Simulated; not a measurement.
# K2Se (Fm-3m): further runs

One crystal, K2Se, is run at these levels: PBEsol; tasks: single point, equation of state.

Everything below comes from runs of the program. Logs are shortened: lines on timing, memory, paths and dates and some standing lists are left out, and cuts for length are marked.

### 1 The crystal as given

It takes space group Fm-3m (No. 225, cubic). The conventional cell has a = 7.676 Å, b = 7.676 Å, c = 7.676 Å, α = 90.00°, β = 90.00°, γ = 90.00°. Se (site symmetry m-3m) has 8 K at 3.32 Å as nearest neighbours. Around K (site symmetry -43m) lie 4 Se at 3.32 Å.

### 2 Single point, PBEsol, 35.43 Å³/atom (volume scaled by 0.94)

File input.yaml:

```yaml
crystal:
  lattice:
    - [0.0, 3.7596514853, 3.7596514853]
    - [3.7596514853, 0.0, 3.7596514853]
    - [3.7596514853, 3.7596514853, 0.0]
  atoms:
    - { symbol: Se, position: [0.0, 0.0, 0.0] }
    - { symbol: K, position: [0.75, 0.75, 0.75] }
    - { symbol: K, position: [0.25, 0.25, 0.25] }
kpoints:
  mp_grid: { grid: [6, 6, 6] }
scf:
  occupations: { method: fermi_dirac, width: 0.05 }
hamiltonian:
  xc: pbesol
  pseudopotentials: { kind: all_electron, lapw: { basis_error: 0.002 } }
output:
  forces: true
  stress: true
  eigenvalues: true
```

Potentials or basis: all-electron LAPW, scalar-relativistic.

Launch:

```bash
> dft run input.yaml --threads 2 --pin off --max-ram 6144MiB --backend cpu --events-out ev --progress --plain --runs-dir out
```

Output:

```text
Warning: RAYON_NUM_THREADS=2 ignored (pool sized by the plan → 2); use --threads N
LAPW: plane waves up to 5.644 Å⁻¹, error target 2.0e-3 eV per atom; small_component_spin mean_spin; K in spheres of 1.640 Å, 9 of its electrons in bands, Dirac shells []; Se in spheres of 1.616 Å, 24 of its electrons in bands, Dirac shells [] (how accurate: hamiltonian.pseudopotentials.lapw.basis_error, Limitations)
Engine: dft, aarch64-unknown-linux-gnu
Pseudopotentials: kind: all_electron
Pseudopotential: Se, LAPW, valence charge 24, lapw/all_electron/scalar/gaussian/Se, Koelling and Harmon's equation, gaussian nucleus
Pseudopotential: K, LAPW, valence charge 9, lapw/all_electron/scalar/gaussian/K, Koelling and Harmon's equation, gaussian nucleus
Functional definition: PBEsol
  exchange = pbesol_x
  correlation = pbesol_c
Crystal: 3 atoms, lattice volume = 106.285 Å³
Basis set: ecut = 121.37331169131076 eV, 331 PW (Γ), exchange–correlation at level 2
Bands: 26, of which v1, the nominal top of the filled ones, is band 21 counted from 1 (20 counted from 0)
Symmetry: 48 space group operations
Space group: Fm-3m (ITA 225), of the structure as read, at distance tolerance 4.7e-5 Å
k-points: 16 of 216
Non-local potential: Se, projectors of the file, none
Non-local potential: K, projectors of the file, none
Initial density: superposition of atomic densities (chi_scale 0.1, normalization cell, long waves kept (reshape's long-wave potential 0.00 eV rms))
Initial wavefunctions: plane waves of lowest kinetic energy (no species holds an atomic orbital)
Functional: x = pbesol(κ = 0.804, μ = 0.12345679012345678), c = pbesol(β = 0.046)
iter 1 solved again at ethr=5.34e-3 eV; its pass at ethr=1.00e-1 eV (dr2=2.24e0 eV) is discarded
SCF iter   1: F=—  HF=-98810.776934 eV  |F-HF|=—  |Δ(HF+E_count)|=         —  Δρ=2.43e-2  dr2=2.24e0  ethr=5.34e-3  ⟨swp⟩=2.1  Hψ=2743  notcnv=0
preconditioner: auto → none  [insulator: Δε(μ)=3.385 eV  Ē_g=14.332 eV  σ=0.050 eV  W_gap=1.00  n_scr=14 (ndim 8)  ℏωp=16.1 eV  f_vac=0.040  D(μ)=0.00/eV (n_scr^D=0)  ε∞_Penn≈2.3]
iter 2 solved again at ethr=5.90e-5 eV; its pass at ethr=5.34e-3 eV (dr2=2.48e-2 eV) is discarded
SCF iter   2: F=—  HF=-98809.880179 eV  |F-HF|=—  |Δ(HF+E_count)|=   8.97e-1  Δρ=4.55e-3  dr2=2.48e-2  ethr=5.90e-5  ⟨swp⟩=2.0  Hψ=2353  notcnv=0
SCF iter   3: F=—  HF=-98809.809367 eV  |F-HF|=—  |Δ(HF+E_count)|=   7.08e-2  Δρ=3.31e-3  dr2=4.19e-2  ethr=5.89e-5  ⟨swp⟩=3.0  Hψ=1471  notcnv=0
SCF iter   4: F=—  HF=-98809.813356 eV  |F-HF|=—  |Δ(HF+E_count)|=         —  Δρ=8.63e-4  dr2=2.57e-3  ethr=5.89e-5  ⟨swp⟩=2.0  Hψ=1424  notcnv=0
the basis was enlarged: its passes take 104.5 KiB over the memory plan, 2 of 2 planned eigensolver slots
SCF iter   5: F=—  HF=-98809.814016 eV  |F-HF|=—  |Δ(HF+E_count)|=   6.60e-4  Δρ=1.55e-4  dr2=6.01e-5  ethr=6.11e-6  ⟨swp⟩=2.9  Hψ=1405  notcnv=0
SCF iter   6: F=—  HF=-98809.814176 eV  |F-HF|=—  |Δ(HF+E_count)|=   1.59e-4  Δρ=2.61e-5  dr2=2.37e-6  ethr=1.43e-7  ⟨swp⟩=3.0  Hψ=1400  notcnv=0
SCF iter   7: F=—  HF=-98809.814178 eV  |F-HF|=—  |Δ(HF+E_count)|=   2.03e-6  Δρ=5.97e-6  dr2=1.38e-7  ethr=5.64e-9  ⟨swp⟩=3.0  Hψ=1392  notcnv=0
SCF iter   8: F=-98809.814178 eV  HF=-98809.814178 eV  |F-HF|=9.60e-9  |Δ(HF+E_count)|=   1.33e-8  Δρ=9.86e-7  dr2=2.45e-9  ethr=3.28e-10  ⟨swp⟩=3.0  Hψ=1387  notcnv=0
SCF 1 converged in 8 iterations: F = -98809.814178 eV  dr2 = 2.45e-9
the search or the solves at the SCF's close seem to have found levels that the self-consistency loop had missed (the run counts 1). By its estimate they hold under 1e-12 electrons; where the run keeps them, the occupations were computed again with them
SCF converged after 8 iterations
Free energy (F): -98809.814178 eV
Harris-Foulkes:  -98809.814178 eV  (|F-HF|=9.60e-9)
Internal energy: -98809.814178 eV  (E = F + TS)
E sigma→0 (E₀):  -98809.814178 eV
Fermi energy:    4.721112 eV
--- Per-component energies (eV) ---
  E_band       = -1866.046105
  E_kinetic    = 100590.651428
  E_xc         = -4127.709363
  E_electrostatic = -195272.756242  (all electrons and nuclei)
  E_smearing   = -0.000000  (= −TS)
  E_closure    = 0.000000  (closes the sum)
  E_atoms      = -98800.496897  (free atoms, spherical and without spin; not in F)
  Σ components = -98809.814178   (vs F -98809.814178, Δ=0.00e0)
  Basis errors (estimates in eV, not in F): energy 7.6e-4 per atom: plane waves 7.0e-4 (3.9e-4 summed), levels above the bands 3.5e-51, relativity 5.4e-8, radial functions 6.5e-5, core shells 2.4e-7; eigenvalues (radial functions only) 5.6e-6; not estimated: angular momenta, meshes, grids; target (lapw.basis_error) 2.0e-3; muffin-tin radii K 1.640 Å, Se 1.616 Å
--- Forces (eV/Å), atoms counted from 1 ---
  atom   1  Se    -0.00000000    -0.00000000    -0.00000000
  atom   2  K     -0.00000000     0.00000000     0.00000000
  atom   3  K     -0.00000000    -0.00000000     0.00000000
  max |Σ_I F_I| component: 1.39e-17 eV/Å
--- Stress (GPa, compression-positive) ---
        0.688622      -0.000000      -0.000000
       -0.000000       0.688622       0.000000
       -0.000000       0.000000       0.688622
  P = ⅓ Tr σ = 0.6886 GPa (6.886 kbar)
--- Band table (eV; the first three rows and the last of 16) ---
  k-point 0: bands = ["-201.2431", "-140.9067", "-140.9067", "-140.9067", "-41.3407", "-41.3407", "-41.3407", "-41.3387", "-41.3387", "-25.5304", "-25.4580", "-9.1951", "-9.1951", "-9.1951", "-8.9772", "-8.9772", "-8.9772", "-6.5737", "3.3201", "3.3201", "3.3201", "5.6978", "8.7988", "8.7988", "11.0209", "11.0209"]
  k-point 1: bands = ["-201.2431", "-140.9067", "-140.9067", "-140.9067", "-41.3407", "-41.3407", "-41.3407", "-41.3387", "-41.3387", "-25.5253", "-25.4626", "-9.1911", "-9.1825", "-9.1825", "-9.0241", "-8.9936", "-8.9936", "-6.5135", "3.1034", "3.3532", "3.3532", "6.2910", "8.8278", "8.8278", "10.3570", "11.0099"]
  k-point 2: bands = ["-201.2431", "-140.9067", "-140.9067", "-140.9067", "-41.3407", "-41.3407", "-41.3407", "-41.3387", "-41.3387", "-25.5116", "-25.4754", "-9.1987", "-9.1466", "-9.1466", "-9.0951", "-9.0372", "-9.0372", "-6.4021", "2.8627", "3.4199", "3.4199", "7.3469", "8.9625", "8.9625", "9.2477", "10.7468"]
  k-point 15: bands = ["-201.2431", "-140.9067", "-140.9067", "-140.9067", "-41.3407", "-41.3407", "-41.3407", "-41.3387", "-41.3387", "-25.4989", "-25.4869", "-9.4026", "-9.2720", "-9.1788", "-9.0225", "-8.9349", "-8.9203", "-6.2991", "2.8664", "3.2860", "3.4969", "6.9768", "8.8116", "9.5456", "10.1407", "10.3488"]
```

Run time: 2 s. Hardware: 2 threads of Arm Neoverse V2, shared host; peak memory 0.25 GiB.

Results:

```
Free energy            : -98809.8142 eV
Pressure               : 0.7 GPa
Band gap on the k mesh : 2.18 eV, indirect (least direct gap 2.38 eV)
```

### 3 Single point, PBEsol, 36.18 Å³/atom (volume scaled by 0.96)

Edit input.yaml of step 2 so:

```diff
@@ -2,5 +2,5 @@
   lattice:
-    - [0.0, 3.7596514853, 3.7596514853]
-    - [3.7596514853, 0.0, 3.7596514853]
-    - [3.7596514853, 3.7596514853, 0.0]
+    - [0.0, 3.7861287765, 3.7861287765]
+    - [3.7861287765, 0.0, 3.7861287765]
+    - [3.7861287765, 3.7861287765, 0.0]
   atoms:
```

Potentials or basis: all-electron LAPW, scalar-relativistic.

Launch:

```bash
> dft run input.yaml --threads 2 --pin off --max-ram 6144MiB --backend cpu --events-out ev --progress --plain --runs-dir out
```

Run time: 1.9 s. Hardware: 2 threads of Arm Neoverse V2, shared host; peak memory 0.25 GiB.

Results (log left out):

```yaml
Free_energy: -98809.8209 eV
Pressure: 0.3 GPa
Band_gap_on_the_k_mesh: 2.14 eV, indirect (least direct gap 2.31 eV)
```

### 4 Single point, PBEsol, 36.94 Å³/atom (volume scaled by 0.98)

Edit input.yaml of step 3 so:

```diff
@@ -2,5 +2,5 @@
   lattice:
-    - [0.0, 3.7861287765, 3.7861287765]
-    - [3.7861287765, 0.0, 3.7861287765]
-    - [3.7861287765, 3.7861287765, 0.0]
+    - [0.0, 3.8122408346, 3.8122408346]
+    - [3.8122408346, 0.0, 3.8122408346]
+    - [3.8122408346, 3.8122408346, 0.0]
   atoms:
```

Launch:

```bash
> dft run input.yaml --threads 2 --pin off --max-ram 6144MiB --backend cpu --events-out ev --progress --plain --runs-dir out
```

Wall time 2 s (2 threads of Arm Neoverse V2, shared host); peak memory 0.25 GiB.

Results (log left out):

| Item | Value |
| --- | --- |
| Free energy | -98809.8222 eV |
| Pressure | -0.1 GPa |
| Band gap on the k mesh | 2.10 eV, indirect (least direct gap 2.25 eV) |

### 5 Single point, PBEsol, 37.69 Å³/atom

Edit input.yaml of step 4 so:

```diff
@@ -2,5 +2,5 @@
   lattice:
-    - [0.0, 3.8122408346, 3.8122408346]
-    - [3.8122408346, 0.0, 3.8122408346]
-    - [3.8122408346, 3.8122408346, 0.0]
+    - [0.0, 3.838, 3.838]
+    - [3.838, 0.0, 3.838]
+    - [3.838, 3.838, 0.0]
   atoms:
```

Launch:

```bash
> dft run input.yaml --threads 2 --pin off --max-ram 6144MiB --backend cpu --events-out ev --progress --plain --runs-dir out
```

Wall time 1.9 s (2 threads of Arm Neoverse V2, shared host); peak memory 0.24 GiB.

Results (log left out):

| Quantity | Value |
| --- | --- |
| Free energy | -98809.8185 eV |
| Pressure | -0.4 GPa |
| Band gap on the k mesh | 2.06 eV, indirect (least direct gap 2.19 eV) |

### 6 Single point, PBEsol, 38.44 Å³/atom (volume scaled by 1.02)

Edit input.yaml of step 5 so:

```diff
@@ -2,5 +2,5 @@
   lattice:
-    - [0.0, 3.838, 3.838]
-    - [3.838, 0.0, 3.838]
-    - [3.838, 3.838, 0.0]
+    - [0.0, 3.8634179593, 3.8634179593]
+    - [3.8634179593, 0.0, 3.8634179593]
+    - [3.8634179593, 3.8634179593, 0.0]
   atoms:
```

Potentials or basis: all-electron LAPW, scalar-relativistic.

Launch:

```bash
> dft run input.yaml --threads 2 --pin off --max-ram 6144MiB --backend cpu --events-out ev --progress --plain --runs-dir out
```

It took 2.1 s on 2 threads of Arm Neoverse V2, shared host; peak memory 0.25 GiB.

It converged, with:

```
Free energy            : -98809.8105 eV
Pressure               : -0.7 GPa
Band gap on the k mesh : 2.02 eV, indirect (least direct gap 2.14 eV)
```

### 7 Single point, PBEsol, 39.20 Å³/atom (volume scaled by 1.04)

Edit input.yaml of step 6 so:

```diff
@@ -2,5 +2,5 @@
   lattice:
-    - [0.0, 3.8634179593, 3.8634179593]
-    - [3.8634179593, 0.0, 3.8634179593]
-    - [3.8634179593, 3.8634179593, 0.0]
+    - [0.0, 3.8885057919, 3.8885057919]
+    - [3.8885057919, 0.0, 3.8885057919]
+    - [3.8885057919, 3.8885057919, 0.0]
   atoms:
```

Launch:

```bash
> dft run input.yaml --threads 2 --pin off --max-ram 6144MiB --backend cpu --events-out ev --progress --plain --runs-dir out
```

It took 2.1 s on 2 threads of Arm Neoverse V2, shared host; peak memory 0.25 GiB.

The run converged. Its results:

```yaml
Free_energy: -98809.7985 eV
Pressure: -1.0 GPa
Band_gap_on_the_k_mesh: 1.98 eV, indirect (least direct gap 2.08 eV)
```

### 8 Single point, PBEsol, 39.95 Å³/atom (volume scaled by 1.06)

Edit input.yaml of step 7 so:

```diff
@@ -2,5 +2,5 @@
   lattice:
-    - [0.0, 3.8885057919, 3.8885057919]
-    - [3.8885057919, 0.0, 3.8885057919]
-    - [3.8885057919, 3.8885057919, 0.0]
+    - [0.0, 3.9132740125, 3.9132740125]
+    - [3.9132740125, 0.0, 3.9132740125]
+    - [3.9132740125, 3.9132740125, 0.0]
   atoms:
```

Launch:

```bash
> dft run input.yaml --threads 2 --pin off --max-ram 6144MiB --backend cpu --events-out ev --progress --plain --runs-dir out
```

Run time: 2.1 s. Hardware: 2 threads of Arm Neoverse V2, shared host; peak memory 0.25 GiB.

The run converged. Its results:

| Quantity | Value |
| --- | --- |
| Free energy | -98809.7830 eV |
| Pressure | -1.2 GPa |
| Band gap on the k mesh | 1.94 eV, indirect (least direct gap 2.03 eV) |

### 9 Equation of state, PBEsol

Potentials or basis: all-electron LAPW, scalar-relativistic.

No new run: the results of the series are fitted here.

Results:

```
Equilibrium volume                      : 36.74 Å³/atom
Bulk modulus                            : 17.4 GPa
Pressure derivative of the bulk modulus : 4.4
```

Energy against volume, from the lowest point:
| volume (Å³/atom) | energy (meV/atom) |
| --- | --- |
| 35.428 | 2.66 |
| 36.182 | 0.41 |
| 36.936 | 0.00 |
| 37.690 | 1.21 |
| 38.444 | 3.88 |
| 39.197 | 7.88 |
| 39.951 | 13.05 |
